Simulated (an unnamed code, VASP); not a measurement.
Two plane-wave programs on ZrB

```
CELL_PARAMETERS angstrom
0.00000 2.45205 2.45205
2.45205 0.00000 2.45205
2.45205 2.45205 0.00000
ATOMIC_POSITIONS crystal
Zr 0.00000 0.00000 0.00000
B 0.50000 0.50000 0.50000
```

Alike in both runs: functional PBE; k mesh 14 × 14 × 14; occupations gaussian, width 0.1 eV; no spin polarisation.

The unnamed code relaxed the structure, and its values are those at the end. VASP's run is a single point on that final structure, the one shown.

```csv
,VASP,unnamed code
version,VASP 6.6.1,unnamed code
potentials or method,"VASP PAW PBE potentials, release 64 (Zr_sv, B)","scalar-relativistic, plane waves, PAW"
plane-wave cutoff (eV),520,420
valence electrons in the cell,15,15
```

```tsv
	VASP	unnamed code	unnamed code less VASP
gap on the k mesh at the Fermi level (eV)	none	none	-
pressure (GPa)	0.1	0.0	-0.11
```

A gap of «none» marks a metal or a gap that the smearing closes. The functional is the same, so the differences come from potentials, cutoffs and numerics.
